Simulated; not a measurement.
Runs of the program on Li2O. The structure is cubic, space group Fm-3m (No. 225). The conventional cell has a = 4.654 Å, b = 4.654 Å, c = 4.654 Å, α = 90.00°, β = 90.00°, γ = 90.00°. Around O (site symmetry m-3m) lie 8 Li at 2.02 Å. Li (site symmetry -43m) is surrounded by 4 O at 2.02 Å. The cell comes from a database or a generator and needn't be the stable form of this composition.

```tsv
task	level	k mesh	atoms under strain	gap on the mesh (eV)
Born charges and dielectric tensor	LDA	10 × 10 × 10	-	(a)
phonons	LDA	7 × 7 × 7	-	4.93
phonons	PBE	7 × 7 × 7	-	5.11
elastic constants	LDA	7 × 7 × 7	relaxed	4.93
```

Alike in all rows: potentials or basis built-in PAW; no spin polarisation; cell as given; cutoff (eV) 420; smearing fixed.

Question: Fill in the values left out.

Answer: (a) 4.77.

Caveats: odd divisions of the mesh miss points on the zone boundary, where band edges often lie, so the gap on the mesh can be too wide (some runs); the cell is more than 3 GPa from zero pressure, which shifts response properties (some runs).

A k mesh can miss the band edges.

Time and hardware: 4 timed runs behind this took 2.1 to 3 s of wall time each, on 2 threads of Intel Xeon Platinum 8488C (Sapphire Rapids). Among them: LDA phonon run, 2.1 s; PBE phonon run, 3 s. The times give a sense of scale, and aren't a controlled comparison. The hosts were shared with other jobs. The program was a development build.
